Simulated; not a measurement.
# MoS$_{2}$: stiffness from a series of strains

```xyz
6
Lattice="3.1610 0.0000 0.0000 -1.5805 2.7375 0.0000 0.0000 0.0000 12.2950" Properties=species:S:1:pos:R:3 pbc="T T T"
Mo    0.0000    1.8250    3.0737
Mo    1.5805    0.9125    9.2212
S     0.0000    1.8250    7.7151
S     1.5805    0.9125    1.5676
S     0.0000    1.8250   10.7274
S     1.5805    0.9125    4.5799
```

Atom numbers follow the list: Mo1, Mo2, S3, S4, S5, S6.

The cell comes from COD entry 9007660, which wasn't checked; take it as a given geometry.

Method: DFT, LDA, all-electron LAPW, scalar-relativistic.

The runs use a Γ-centred 10×10×3 k mesh, Fermi–Dirac smearing of 0.03 eV, basis error target 1 meV/atom, no spin polarisation.

The strain is applied along the Cartesian axes of the cell as listed (the other components stay zero). Fractional coordinates are held (clamped ions).

σ is the change of stress from the unstrained cell, whose pressure is 1.12 GPa (positive in compression); in σ tension is positive, so slopes are stress–strain coefficients at that pressure.

Only quantities that a quadratic follows smoothly over the whole series are listed; rougher ones are left out.

| εzz | σzz (GPa) | σxx (GPa) |
| --- | --- | --- |
| -0.0300 | -9.76 | -3.60 |
| -0.0200 | -6.37 | -2.32 |
| -0.0100 | -3.12 | -1.12 |
| 0.0000 | 0.00 | 0.00 |
| 0.0100 | 2.98 | 1.05 |
| 0.0300 | 8.57 | 2.93 |

Q: Fit the series and read off the stiffness at zero strain.

A: Least-squares fits y = p0 + p1 x + p2 x² to the rows give σzz (GPa): p1 = 305, p2 = -660; σxx (GPa): p1 = 109, p2 = -370. So C33 = 305 GPa and C13 = 109 GPa, for these axes.

Q: One run, at εzz = 0.0200, is withheld. Predict its row.

A: The fits give 5.84, 2.03; the run gave 5.84, 2.02.

Time and hardware: 7 timed runs behind this (inputs of 6 atoms) took 31 to 95 s of wall time each (median 34 s), on 2 threads of Arm Neoverse V2 or Intel Xeon Platinum 8375C (Ice Lake). Launch command: `dft run input.yaml --threads 2 --pin off --max-ram 8192MiB --backend cpu --events-out ev --progress --plain --runs-dir out`. The hosts were shared, and the program was a development build.
